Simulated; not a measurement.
Crystal: TaN.

```
Ta N
1.0
     2.93800    0.00000    0.00000
    -1.46900    2.54438    0.00000
     0.00000    0.00000    2.88300
Ta N
1 1
Cartesian
  0.0000 0.0000 1.4415
  1.4690 0.8481 0.0000
```

Program: an electronic-structure code. Alike in all runs: potentials or basis all-electron LAPW, scalar-relativistic; no spin polarisation; cell as given; k mesh 10 × 10 × 9; cutoff (eV) 350; basis error allowed 0.001 eV/atom.

Question: Order these runs on this cell by their pressure, lowest first.
A. level PBEsol; smearing gaussian 0.02 eV
B. level PBEsol+U; U Ta d U = 2 eV; smearing fermi-dirac 0.05 eV
C. level r2SCAN; smearing fermi-dirac 0.05 eV
D. level LDA; smearing gaussian 0.02 eV
E. level PBEsol+U; U Ta d U = 8 eV; smearing fermi-dirac 0.05 eV

Answer: D (-11.5 GPa), A (-4.8 GPa), B (-3.1 GPa), C (-0.1 GPa), E (4.2 GPa).

Caveats: U is the effective U less J, on atomic orbitals that reach past the spheres (some runs); U without spin polarisation on a metal has little footing (some runs).

Not every run made on this cell is shown here.

Run times: 5 timed runs behind this (inputs of 2 atoms) took 14 to 48 s of wall time each (median 31 s), on one thread of AMD EPYC 9R45 (Zen 5) or Arm Neoverse V1. For example: r2SCAN band structure, 14 s; PBEsol single point, 31 s. This isn't a like-for-like benchmark. The hosts were shared with other jobs. The program was a development build.
